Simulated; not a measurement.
# CuNi: single point with PBEsol

Crystal: CuNi.

```
Cu Ni
1.0
     1.23899    0.71533    4.07152
    -1.23899    0.71533    4.07152
     0.00000   -1.43066    4.07152
Cu Ni
1 1
Direct
  0.00000 0.00000 0.00000
  0.50000 0.50000 0.50000
```

The cell comes from a database or a generator and needn't be the stable form of this composition.

```json
{
 "Program": "unnamed code",
 "Task": "single point",
 "Functional": "PBEsol",
 "Potentials or basis": "built-in PAW",
 "Cutoff": "420 eV (not typed: the program's choice for these potentials)",
 "k mesh": "12 × 12 × 12",
 "Occupations": "gaussian, width 0.05 eV",
 "Spin": "collinear spin, ferromagnetic start",
 "Starting moments": "[0.6, 1.0] μB"
}
```

| Item | Value |
| --- | --- |
| Pressure | -1.4 GPa |
| Band gap on the k mesh | none (metal or under the smearing width) |
| Net moment | 0.00 μB per cell |
| Absolute moment | 0.00 μB per cell |

Stress tensor (GPa, compression positive):
```
-1.61  0.00  0.00
 0.00 -1.61  0.00
 0.00  0.00 -0.84
```

Levels at points of the mesh, in eV from the Fermi level:
Spin up:
| k point | band 15 | band 16 | band 17 | band 18 | band 19 | band 20 | band 21 | band 22 | band 23 | band 24 |
| --- | --- | --- | --- | --- | --- | --- | --- | --- | --- | --- |
| (0.00, 0.00, 0.00) | -2.34 | -1.34 | -1.34 | -0.73 | -0.26 | -0.26 | 5.23 | 22.15 | 23.58 | 24.24 |
| (0.00, 0.00, -0.50) | -1.92 | -1.33 | -0.89 | 0.08 | 1.64 | 2.32 | 7.80 | 8.32 | 13.89 | 14.31 |
| (0.00, -0.50, -0.50) | -0.84 | -0.69 | -0.34 | -0.13 | 0.09 | 2.06 | 5.31 | 8.81 | 14.33 | 14.51 |
| (-0.50, -0.50, -0.50) | -1.94 | -1.94 | -1.67 | -1.67 | -0.50 | -0.50 | 13.72 | 14.02 | 23.62 | 23.77 |
Spin down:
```
              k point  band 17  band 18  band 19  band 20  band 21  band 22
   (0.00, 0.00, 0.00)    -1.34    -0.73    -0.26    -0.26     5.23    22.15
  (0.00, 0.00, -0.50)    -0.89     0.08     1.64     2.32     7.80     8.32
 (0.00, -0.50, -0.50)    -0.34    -0.13     0.09     2.06     5.31     8.81
(-0.50, -0.50, -0.50)    -1.67    -1.67    -0.50    -0.50    13.72    14.02
```

Run time: 15 s on 2 threads of Intel(R) Xeon(R) Platinum 8259CL CPU @ 2.50GHz (Skylake/Cascade Lake), on a shared host, peak memory 0.52 GiB.

Caveat: the PAW data sets come from PBE, with cores solved anew for the run's functional, which leaves a small shift of forces and pressure; the starting moments weren't kept.
